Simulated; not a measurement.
Runs of the program on MnSe. The structure is cubic, space group Fm-3m (No. 225). Conventional cell: a = 5.469 Å, b = 5.469 Å, c = 5.469 Å, α = 90.00°, β = 90.00°, γ = 90.00°. Around Se (site symmetry m-3m) lie 6 Mn at 2.73 Å. Mn (site symmetry m-3m) has 6 Se at 2.73 Å as nearest neighbours. The cell is a database's computed one.

| task | level | k mesh | cutoff (eV) | smearing | q mesh | points for each segment of the path | atoms under strain | gap on the mesh (eV) | pressure (GPa) | moment (μB) |
| --- | --- | --- | --- | --- | --- | --- | --- | --- | --- | --- |
| phonons | PBEsol | 6 × 6 × 6 | 420 | fermi-dirac 0.05 eV | 2 × 2 × 2 | 8 | - | none | - | 4.64 |
| band structure | revPBE | 8 × 8 × 8 | 420 | fermi-dirac 0.05 eV | - | 14 | - | none | -0.3 | 4.75 |
| band structure | r2SCAN | 8 × 8 × 8 | 500 | fermi-dirac 0.05 eV | - | 14 | - | none | (a) | 4.99 |
| elastic constants | PBEsol | 6 × 6 × 6 | 420 | fermi-dirac 0.05 eV | - | - | relaxed | none | -6.7 | 4.64 |
| single point | PBE | 8 × 8 × 8 | 420 | gaussian 0.012 eV | - | - | - | none | (b) | 4.71 |

Alike in all rows: potentials or basis built-in PAW; spin collinear, ferromagnetic start; cell as given.

Task: Fill in the values left out.

Result: (a) 0.0; (b) -2.5.

Caveats: a cell with one magnetic atom can't hold antiferromagnetic order, which such compounds often take; semilocal functionals often make such compounds metallic where correlation or magnetic order opens a gap, which also shifts bond lengths; the PAW data sets come from PBE, with cores solved anew for the run's functional, which leaves a small shift of forces and pressure (some runs); the magnetic or orbital state may not be the lowest (some runs); the cell is more than 3 GPa from zero pressure, which shifts response properties (some runs); elastic constants of metals need much finer meshes, so these are rough (some runs).

A k mesh can miss the band edges, and the runs leave out spin-orbit coupling on Se.

A gap of «none» marks a metal or a gap under the smearing width.

Wall time of the runs: PBE single point (2 atoms), 2.4 s; revPBE band structure (2 atoms), 5.4 s; PBEsol elastic-constant run (2 atoms), 8.5 s; r2SCAN band structure (2 atoms), 11 s; PBEsol phonon run, 32 s. They ran on 2 threads of Arm Neoverse V1 or Arm Neoverse V2. Launch command: `dft run input.yaml --threads 2 --pin off --max-ram 5632MiB --backend cpu --events-out ev --progress --plain --runs-dir out`. Each time covers all that its run computed. The hosts were shared, and the program was a development build.
